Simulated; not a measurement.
CdO2:

```
CELL_PARAMETERS angstrom
3.47623 0.00000 0.00000
-1.73811 3.01050 0.00000
0.00000 0.00000 4.14808
ATOMIC_POSITIONS crystal
Cd 0.00000 0.00000 0.00000
O 0.33333 0.66667 0.24422
O 0.66667 0.33333 0.75578
```

The cell comes from a database or a generator and needn't be the stable form of this composition.

| Item | Value |
| --- | --- |
| Program | unnamed code |
| Task | relaxation of cell and atoms |
| Functional | PBEsol |
| Potentials or basis | built-in PAW |
| Cutoff | 420 eV (not typed: the program's choice for these potentials) |
| k mesh | 9 × 9 × 7 |
| Occupations | fermi-dirac, width 0.05 eV |
| Spin | no spin polarisation |

At the start: volume 14.47 Å³/atom.

Q: How do energy, volume and symmetry change on relaxing?

A: It ends after 9 steps and the volume is 11.68 Å³/atom (-19.3 %); space group P-3m1 (No. 164, to 0.05 Å).

Step by step:
```
step  energy change (eV)  largest force (eV/Å)  volume (Å³)
   1              0.0000                0.3162        43.41
   2             -0.2285                0.0675        38.74
   3             -0.3100                0.1065        35.88
   4             -0.3231                0.0501        34.56
   5             -0.3245                0.0153        35.27
   6             -0.3245                0.0031        35.28
   7             -0.3126                0.0041        35.28
   8             -0.3142                0.0002        35.04
   9             -0.3130                0.0001        35.04
```

Final structure:
```xyz
3
Lattice="3.3537 0.0000 0.0000 -1.6768 2.9044 0.0000 0.0000 0.0000 3.5976" Properties=species:S:1:pos:R:3 pbc="T T T"
Cd    0.0000    0.0000    0.0000
O     0.0000    1.9362    1.0125
O     1.6768    0.9681    2.5851
```

Caveat: the volume moved by over 15 %; the plane-wave basis is chosen anew once the cell has moved, so the energies of steps on either side of that aren't comparable; the pressure holds a Pulay correction of +0.8 GPa for the finite cutoff; the PAW data sets come from PBE, with cores solved anew for the run's functional, which leaves a small shift of forces and pressure.

The PBEsol cell relaxation behind this (3 atoms in its input) took 32 s (wall time) on 2 threads of Intel Xeon at 2.5 GHz (Skylake/Cascade Lake), with a peak memory of 0.4 GiB. Command: `dft run input.yaml --threads 2 --pin off --max-ram 5632MiB --backend cpu --events-out ev --progress --plain --runs-dir out`. The host was shared with other jobs. The program was a development build.
